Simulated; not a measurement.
```yaml
crystal:
  lattice:
    - [5.8521782154, 0.0, 0.0]
    - [0.0, 6.5593197609, 0.0]
    - [0.0, 0.0, 3.2079223372]
  atoms:
    - { symbol: Fe, position: [0.0, 0.0, 0.0], spin: 2.5 }
    - { symbol: Fe, position: [0.5, 0.5, 0.5], spin: 2.5 }
    - { symbol: Sb, position: [0.188, 0.357, 0.0] }
    - { symbol: Sb, position: [0.812, 0.643, 0.0] }
    - { symbol: Sb, position: [0.688, 0.143, 0.5] }
    - { symbol: Sb, position: [0.312, 0.857, 0.5] }
basis:
  ecutwfc: 420
  ecutrho_ratio: 4
kpoints:
  mp_grid: { grid: [4, 4, 6] }
hamiltonian:
  xc: pbe
scf:
  occupations: { method: gaussian, width: 0.05 }
output:
  forces: true
  stress: true
  eigenvalues: true
  populations: true
magnetization:
  spin_polarized: true
relax:
  f_tol: 0.03
  max_steps: 60
  cell: { stress_tol: 0.3 }
```

**Question.** What does this input ask for?

**Answer.** It asks for a full relaxation of cell and atoms of FeSb2 with PBE (scalar-relativistic), a cutoff of 420 eV (density cutoff 4 times that), a Γ-centred 4×4×6 mesh and Gaussian smearing of 0.05 eV, with collinear spin, starting moments 2.50, 2.50, 0.00, 0.00, 0.00, 0.00 μB on the atoms in order. Stop at forces under 0.03 eV/Å and stress under 0.3 GPa, or after 60 steps. Forces, stress and eigenvalues are wanted, and also Löwdin populations.

**Question.** How large is the problem?

**Answer.** 92 valence electrons, 2433 plane waves at Γ (in the final cell), 8 symmetry operations and 36 irreducible k-points; it took 67 SCF iterations in all.

Launched as:
```sh
dft run input.yaml --threads 4 --pin off --max-ram 7168MiB --backend cpu --events-out ev --progress --plain --runs-dir out
```

**Question.** About how long does the run take on 4 threads of Arm Neoverse V2, with other jobs on the host, and how much memory does it need?

**Answer.** About 85 s, with a peak of 0.76 GiB.

The chain of runs began from a cell as deposited in COD, expanded in volume.
